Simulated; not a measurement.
All numbers below come from an electronic-structure code, DFT, PBE, PAW with the program's default frozen-core files, scalar-relativistic.

Fixed geometries (conventional cell, sites, source; prototypes and MP cells may be hypothetical) and settings:

NaYbS2: R-3m, a = 3.91 Å, b = 3.91 Å, c = 20.00 Å, α = 90.00°, β = 90.00°, γ = 120.00°; Na 3b (0.667 0.333 0.833), Yb 3a (0.000 0.000 0.000), S 6c (0.333 0.667 0.927); COD 1537918, reported; 12×12×12 k mesh, smearing 0.05 eV, no spin
NaYbSe2: R-3m, a = 4.06 Å, b = 4.06 Å, c = 20.77 Å, α = 90.00°, β = 90.00°, γ = 120.00°; Na 3a (0.000 0.000 0.000), Yb 3b (0.667 0.333 0.833), Se 6c (0.333 0.667 0.909); COD 8100306, measured; 11×11×11 k mesh, smearing 0.03 eV, no spin
KYbS2: R-3m, a = 3.96 Å, b = 3.96 Å, c = 21.81 Å, α = 90.00°, β = 90.00°, γ = 120.00°; K 3a (0.000 0.000 0.000), Yb 3b (0.333 0.667 0.167), S 6c (0.000 0.000 0.233); COD 2020016, measured; 12×12×12 k mesh, smearing 0.08 eV, no spin
YbP: F-43m, a = 6.29 Å, b = 6.29 Å, c = 6.29 Å, α = 90.00°, β = 90.00°, γ = 90.00°; Yb 4a (0.000 0.000 0.000), P 4d (0.250 0.250 0.750); zincblende type, relaxed by us; 9×9×9 k mesh, smearing 0.05 eV, no spin
YbN: F-43m, a = 5.18 Å, b = 5.18 Å, c = 5.18 Å, α = 90.00°, β = 90.00°, γ = 90.00°; Yb 4a (0.000 0.000 0.000), N 4d (0.250 0.250 0.750); zincblende type, relaxed by us; 11×11×11 k mesh, smearing 0.08 eV, no spin
RbYbO2: R-3m, a = 3.41 Å, b = 3.41 Å, c = 19.24 Å, α = 90.00°, β = 90.00°, γ = 120.00°; Rb 3a (0.000 0.000 0.000), Yb 3b (0.667 0.333 0.833), O 6c (0.333 0.667 0.890); COD 1528052, reported; 14×14×14 k mesh, smearing 0.05 eV, no spin

Where the f shell is localised, expect the real compound to differ from this run without U.

Semilocal functionals give too small gaps and can close them; gaps under 0.4 eV may also close off the mesh.

No spin–orbit coupling, which matters for the heavy atoms here.

Order by the Bader charge on Yb, lowest value first.
A. NaYbSe2 (R-3m)
B. YbP (F-43m)
C. YbN (F-43m)
D. NaYbS2 (R-3m)
E. RbYbO2 (R-3m)
F. KYbS2 (R-3m)

B (+1.51 e), A (+1.60 e), C (+1.66 e), D (+1.69 e), F (+1.70 e), E (+1.92 e).

Cost: 6 timed runs behind this (inputs of 2 to 4 atoms) took 19 to 62 s of wall time each (median 38 s), on one thread (processor not recorded). The program was a development build.
